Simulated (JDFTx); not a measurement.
## WN2: equation of state with PBEsol

WN2:

```
W N
1.0
     2.91641    0.00000    0.00000
    -1.45821    2.52569    0.00000
     0.00000    0.00000    3.90111
W N
1 2
Direct
  0.66667 0.33333 0.50000
  0.00000 0.00000 0.18175
  0.00000 0.00000 0.81825
```

The cell comes from a database or a generator and needn't be the stable form of this composition.

* Program: JDFTx 1.7.0 (patched build)
* Task: equation of state
* Functional: PBEsol
* Potentials or basis: PseudoDojo-SR-PBEsol-0.4.1-standard with smoothed tails
* Cutoff: 1143 eV
* Density cutoff: 9143 eV
* k mesh: 10 × 10 × 7
* Occupations: fermi-dirac, width 0.05 eV
* Spin: no spin polarisation
* Local potential set to -Z/r beyond: 6 bohr
* Bands: 18
* Density cutoff over wavefunction cutoff: 8
* Max SCF steps: 100
* SCF threshold on the energy: 1e-09 Ha
* Solver of the electrons: scf

| Property | Result |
| --- | --- |
| Equilibrium volume | 9.44 Å³/atom |
| Bulk modulus at fixed shape and positions | 389 GPa |
| Pressure derivative of the bulk modulus | 4.4 |

Energy against volume, from the lowest point:
```csv
volume (Å³/atom),energy (meV/atom)
9.004,26.27
9.195,7.71
9.387,0.00
9.578,2.02
9.770,12.77
9.962,31.34
10.153,56.91
```

Caveat: the cell was scaled at fixed shape and fractional positions, which overstates the stiffness of a crystal with free parameters, most of all of layers and chains. The run has no spin-orbit coupling, so splittings on W are missing.
